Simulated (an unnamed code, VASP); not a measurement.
## MgSe in VASP and in the unnamed code

Contents of INCAR:

```
PREC = Accurate
ENCUT = 520
EDIFF = 1E-7
ISMEAR = -1
SIGMA = 0.05
LREAL = False
LASPH = True
NELM = 80
ALGO = Normal
ISIF = 2
LWAVE = False
LCHARG = False
GGA = PE
NBANDS = 11
```

KPOINTS

```
regular mesh
0
Gamma
  8 8 8
```

The input POSCAR:

```
MgSe
1.0
    0.0000000000      2.9490014046      2.9490014046
    2.9490014046      0.0000000000      2.9490014046
    2.9490014046      2.9490014046      0.0000000000
Se Mg
1 1
Direct
    0.7500000000      0.7500000000      0.7500000000
    0.0000000000      0.0000000000      0.0000000000
```

Contents of input.yaml:

```yaml
crystal:
  lattice:
    - [0.0, 2.9490014046, 2.9490014046]
    - [2.9490014046, 0.0, 2.9490014046]
    - [2.9490014046, 2.9490014046, 0.0]
  atoms:
    - { symbol: Se, position: [0.75, 0.75, 0.75] }
    - { symbol: Mg, position: [0.0, 0.0, 0.0] }
hamiltonian:
  xc: pbe
  pseudopotentials: { kind: paw }
kpoints:
  mp_grid: { grid: [8, 8, 8] }
scf:
  occupations: { method: fermi_dirac, width: 0.05 }
output:
  forces: true
  stress: true
  eigenvalues: true
```

Change from the starting cell: volume scaled by 0.98.

Alike in both runs: task single point; functional PBE; k mesh 8 × 8 × 8; occupations fermi-dirac, width 0.05 eV; no spin polarisation.

```csv
,VASP,unnamed code
version,VASP 6.6.1,unnamed code
potentials or method,"VASP PAW PBE potentials, release 64 (Se, Mg)",unnamed-code PAW
plane-wave cutoff (eV),520,420
valence electrons in the cell,8,26
```

VASP gave:

| Property | Result |
| --- | --- |
| gap on the k mesh at the Fermi level (eV) | 2.75 |
| least direct gap on the mesh (eV) | 2.75 |
| pressure (GPa) | 2.4 |

Estimate the unnamed code's values.

gap on the k mesh at the Fermi level (eV): 2.76; least direct gap on the mesh (eV): 2.76; pressure (GPa): 2.4.

The two sets of potentials don't hold the same shells in valence.

How long it took:

- unnamed code: 1 s of wall time on 2 threads of an Arm Neoverse V2, started by `dft run input.yaml --threads 2 --pin off --max-ram 5120MiB --backend cpu --events-out ev --progress --plain --runs-dir out`.

Each time is that of a single run on a host shared with other jobs, which can slow it. A run may also have computed things that aren't shown. The unnamed code was a development build.
